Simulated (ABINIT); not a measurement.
# ZnSnO3 (R3c) in ABINIT: equation of state

Aim: energy against volume of ZnSnO3 in PBE, for its equilibrium volume and stiffness.

All numbers are computed with ABINIT 10.8.3 (patched build); they aren't measurements. Logs are shortened: lines on timing, memory, paths and dates and some standing lists are left out, and cuts for length are marked. The log counts tension as positive stress, the text compression.

## (1) Starting point

Symmetry: R3c, No. 161, trigonal system. Conventional cell: a = 5.351 Å, b = 5.351 Å, c = 14.224 Å, α = 90.00°, β = 90.00°, γ = 120.00°. Sn (site symmetry 3) is surrounded by 6 O at 2.07 to 2.13 Å. Zn (site symmetry 3) is surrounded by 3 O at 2.03 Å. Around O (site symmetry 1) lie 1 Zn at 2.03 Å and 2 Sn at 2.07 to 2.13 Å.

The cell comes from a database or a generator and needn't be the stable form of this composition.

## (2) Equation of state, PBE

The input, run.abi:

```
# Datasets: one volume each
ndtset 7
scalecart1 3*0.9795861087
scalecart2 3*0.9864848297
scalecart3 3*0.9932883884
scalecart4 3*1.0000000000
scalecart5 3*1.0066227096
scalecart6 3*1.0131594038
scalecart7 3*1.0196128224

# Pseudopotentials
pp_dirpath "./"
pseudos "Sn.GGA_PBE-JTH.xml, Zn.GGA_PBE-JTH.xml, O.GGA_PBE-JTH.xml"

# Structure
acell 3*1.0 Angstrom
rprim
     2.6754450381     1.5446689129     4.7414820938
    -2.6754450381     1.5446689129     4.7414820938
     0.0000000000    -3.0893378259     4.7414820938
ntypat 3
znucl 50 30 8
natom 10
typat 1 1 2 2 3 3 3 3 3 3
xred
     0.5018440000     0.5018440000     0.5018440000
     0.0018440000     0.0018440000     0.0018440000
     0.7840720000     0.7840720000     0.7840720000
     0.2840720000     0.2840720000     0.2840720000
     0.3927690000     0.1071060000     0.7128080000
     0.7128080000     0.3927690000     0.1071060000
     0.1071060000     0.7128080000     0.3927690000
     0.2128080000     0.6071060000     0.8927690000
     0.6071060000     0.8927690000     0.2128080000
     0.8927690000     0.2128080000     0.6071060000

# Plane-wave basis
ecut 23.0
pawecutdg 45.0
pawxcdev 0
pawovlp 30

# k points
kptopt 1
ngkpt 6 6 6
nshiftk 1
shiftk 0.0 0.0 0.0

# Exchange and correlation
ixc 11

# Bands and occupations
nband 53
occopt 3
tsmear 0.00183747

# SCF cycle
nstep 100
tolvrs 1.0e-9

# Output
iomode 3
prtwf 0
prtden 0
prteig 0
prtebands 0
enunit 1
prtvol 2
```

Potentials or basis: JTH PAW PBE v2.0.

Launch:

```bash
$ mpirun --bind-to none -np 4 abinit run.abi > log 2>&1
```

run.abo:

```text
.Version 10.8.3 of ABINIT
 DATASET    1 : space group R3 c (#161); Bravais hR (rhombohedral)
================================================================================
 Values of the parameters that define the memory need for DATASET  1.
     intxc =       0    ionmov =       0      iscf =      17    lmnmax =      18
     lnmax =       6     mgfft =      48  mpssoang =       3    mqgrid =    3001
     natom =      10  nloc_mem =       2    nspden =       1   nspinor =       1
    nsppol =       1      nsym =       6    n1xccc =       1    ntypat =       3
    occopt =       3   xclevel =       2
       mpw =        3970          nfft =      110592          nkpt =          32
Pmy_natom=         3
 PAW method is used; the additional fine FFT grid is defined by:
   mgfftf=        64    nfftf =    262144
================================================================================
================================================================================
[... 77 lines left out ...]
================================================================================
 Values of the parameters that define the memory need for DATASET  7.
     intxc =       0    ionmov =       0      iscf =      17    lmnmax =      18
     lnmax =       6     mgfft =      48  mpssoang =       3    mqgrid =    3001
     natom =      10  nloc_mem =       2    nspden =       1   nspinor =       1
    nsppol =       1      nsym =       6    n1xccc =       1    ntypat =       3
    occopt =       3   xclevel =       2
       mpw =        4447          nfft =      110592          nkpt =          32
Pmy_natom=         3
 PAW method is used; the additional fine FFT grid is defined by:
   mgfftf=        72    nfftf =    373248
================================================================================
================================================================================

--------------------------------------------------------------------------------
------------- Echo of variables that govern the present computation ------------
--------------------------------------------------------------------------------
 -outvars: echo values of preprocessed input variables --------
            acell      1.8897261259E+00  1.8897261259E+00  1.8897261259E+00 Bohr
              amu      1.18710000E+02  6.53900000E+01  1.59994000E+01
             ecut      2.30000000E+01 Hartree
           enunit           1
              ixc          11
           jdtset        1    2    3    4    5    6    7
         kptrlatt        6    0    0      0    6    0      0    0    6
          kptrlen1     5.94317837E+01
          kptrlen2     5.98503312E+01
          kptrlen3     6.02631051E+01
          kptrlen4     6.06703006E+01
          kptrlen5     6.10721024E+01
          kptrlen6     6.14686856E+01
          kptrlen7     6.18602165E+01
            natom          10
            nband          53
           ndtset           7
            ngfft          48      48      48
          ngfftdg1         64      64      64
[... 272 lines left out ...]

================================================================================

--- !BeginCycle
iteration_state: {dtset: 1, }
solver: {iscf: 17, nstep: 100, nline: 4, wfoptalg: 10, }
tolerances: {tolvrs: 1.00E-09, }
...
[... 2383 lines left out ...]
     iter   Etot(hartree)      deltaE(h)  residm     nres2
 ETOT  1  -362.32757038775    -3.623E+02 8.658E+00 3.487E+01
 ETOT  2  -365.19668436050    -2.869E+00 1.116E-01 1.281E+02
 ETOT  3  -365.11343627249     8.325E-02 2.777E-02 6.048E+01
 ETOT  4  -365.03436843184     7.907E-02 3.664E-02 1.705E+01
 ETOT  5  -365.03456398017    -1.955E-04 2.422E-02 7.751E+00
 ETOT  6  -365.03095207733     3.612E-03 2.384E-02 1.497E+00
 ETOT  7  -365.03786258512    -6.911E-03 8.936E-03 5.513E-01
 ETOT  8  -365.03849579398    -6.332E-04 1.030E-02 4.048E-01
 ETOT  9  -365.03841560057     8.019E-05 7.611E-03 3.292E-01
 ETOT 10  -365.03853623107    -1.206E-04 1.061E-02 2.332E-01
[... 41 further cycles ...]
 ETOT 52  -365.03814205179    -6.764E-10 4.272E-05 1.080E-07
 ETOT 53  -365.03814205184    -4.519E-11 5.562E-05 8.866E-08
 ETOT 54  -365.03814205166     1.824E-10 3.481E-05 4.062E-08
 ETOT 55  -365.03814205160     5.389E-11 4.512E-05 3.310E-08
 ETOT 56  -365.03814205176    -1.594E-10 2.829E-05 1.907E-07
 ETOT 57  -365.03814205155     2.145E-10 3.648E-05 2.935E-08
 ETOT 58  -365.03814205154     5.855E-12 2.618E-05 2.043E-09
 ETOT 59  -365.03814205157    -2.376E-11 2.949E-05 9.427E-09
 ETOT 60  -365.03814205157    -5.002E-12 2.607E-05 1.734E-09
 ETOT 61  -365.03814205157    -1.137E-13 2.380E-05 2.410E-10
[... 3043 lines left out ...]
-Cartesian components of stress tensor (GPa)         [Pressure= -9.7683E+00 GPa]
- sigma(1 1)=  1.03399956E+01  sigma(3 2)=  2.52994765E-09
- sigma(2 2)=  1.03399956E+01  sigma(3 1)=  0.00000000E+00
- sigma(3 3)=  8.62500611E+00  sigma(2 1)=  0.00000000E+00

== END DATASET(S) ==============================================================
================================================================================

 -outvars: echo values of variables after computation  --------
            acell      1.8897261259E+00  1.8897261259E+00  1.8897261259E+00 Bohr
           etotal1    -3.6503109910E+02
           etotal2    -3.6503559909E+02
           etotal3    -3.6503787039E+02
           etotal4    -3.6503814205E+02
           etotal5    -3.6503663645E+02
           etotal6    -3.6503355258E+02
           etotal7    -3.6502906470E+02
            fcart1     4.9839060136E-20  8.5920065816E-20  1.9631744171E-03
                       4.9839060136E-20  8.5920065816E-20  1.9631744171E-03
                      -9.2972770600E-21 -9.8745227771E-20 -6.3291614199E-04
                      -9.2972770600E-21 -9.8745227771E-20 -6.3291614199E-04
                       1.8893970308E-03  3.3926844176E-04 -4.4341942503E-04
                      -1.2385136047E-03  1.4666316056E-03 -4.4341942502E-04
                      -6.5088342613E-04 -1.8059000474E-03 -4.4341942505E-04
                       6.5088342613E-04 -1.8059000474E-03 -4.4341942505E-04
                      -1.8893970308E-03  3.3926844176E-04 -4.4341942503E-04
                       1.2385136047E-03  1.4666316056E-03 -4.4341942502E-04
[... 11 lines left out ...]
                      -6.5491492164E-20 -1.8153590227E-19  6.2487326534E-04
                       1.2890197405E-19 -2.2016404665E-20 -8.5925827495E-04
                       1.2890197405E-19 -2.2016404665E-20 -8.5925827495E-04
                       8.5490055832E-04 -1.4607642655E-04  7.8128336534E-05
                      -3.0094438288E-04  8.1340381449E-04  7.8128336540E-05
                      -5.5395617544E-04 -6.6732738795E-04  7.8128336530E-05
                       5.5395617544E-04 -6.6732738795E-04  7.8128336530E-05
                      -8.5490055832E-04 -1.4607642655E-04  7.8128336534E-05
                       3.0094438288E-04  8.1340381449E-04  7.8128336540E-05
            fcart4     1.4356981445E-20  3.4539026846E-20  5.3232052104E-05
                       1.4356981445E-20  3.4539026846E-20  5.3232052104E-05
                      -4.8683701519E-20 -1.9347424592E-19 -9.4353889643E-04
                      -1.5710391877E-19 -8.5054028671E-20 -9.4353889643E-04
                       4.0251092019E-04 -3.2271277568E-04  2.9676894811E-04
                       7.8222001761E-05  5.0994107003E-04  2.9676894811E-04
                      -4.80
```

Run time: 34 min. Hardware: 4 MPI ranks of Arm Neoverse V2, shared host; peak memory 1 GiB.

What came out:

```
Equilibrium volume                        : 11.67 Å³/atom
Bulk modulus at fixed shape and positions : 170 GPa
Pressure derivative of the bulk modulus   : 4.8
```

Energy against volume, from the lowest point:
```
volume (Å³/atom)  energy (meV/atom)
          11.052              19.16
          11.287               6.92
          11.522               0.74
          11.757               0.00
          11.992               4.10
          12.227              12.49
          12.462              24.70
```

Caveat: pressures at fixed basis lie under the slope of the energies; the cell was scaled at fixed shape and fractional positions, which overstates the stiffness of a crystal with free parameters, most of all of layers and chains; the atomic spheres overlap.
